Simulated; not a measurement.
**Tetragonal deformation path in NbH**

Level of theory: DFT LDA, scalar-relativistic, plane waves, PAW. Cutoff 420 eV, Γ-centred 22×22×22 k-points, Gaussian smearing of 0.15 eV. No spin polarisation. Energies are free energies at this smearing, counted from the undisturbed cell; pressure is positive in compression.

Zero of the scan (as given, not relaxed at this level; it stands at -10.9 GPa, and it needn't be the usual structure):

```xyz
2
Lattice="-1.6070 1.6070 1.9843 1.6070 -1.6070 1.9843 1.6070 1.6070 -1.9843" Properties=species:S:1:pos:R:3 pbc="T T T"
Nb    0.0000    0.0000    0.0000
H     0.0000    0.0000    1.9843
```

At fixed volume and fractional coordinates, lengths along (0.000, 0.000, 1.000) are scaled against those across it; ρ is that ratio over its starting value. The cell is metallic on the mesh throughout. At ρ = 1.145 the cell becomes cubic (Fm-3m), and there the slope of the energy vanishes by symmetry. At -11 GPa the given cell is far from its own equilibrium, so these figures belong to a strongly strained crystal.

| ρ | ΔE (meV/atom) | pressure (GPa) |
| --- | --- | --- |
| 0.800 | 227.8 | 0.8 |
| 0.850 | 102.4 | -4.9 |
| 0.920 | 16.5 | -9.2 |
| 0.960 | 2.0 | -10.3 |
| 1.000 | 0.0 | -10.9 |
| 1.050 | 4.7 | -11.4 |
| 1.100 | 10.3 | -11.6 |
| 1.200 | 9.8 | -11.5 |
| 1.300 | 7.3 | -10.3 |

Cost: 9 of the runs behind this (LDA single point; inputs of 2 atoms) took 9.7 to 14 s of wall time each (median 10 s), on one thread (processor not recorded). The program was a development build.
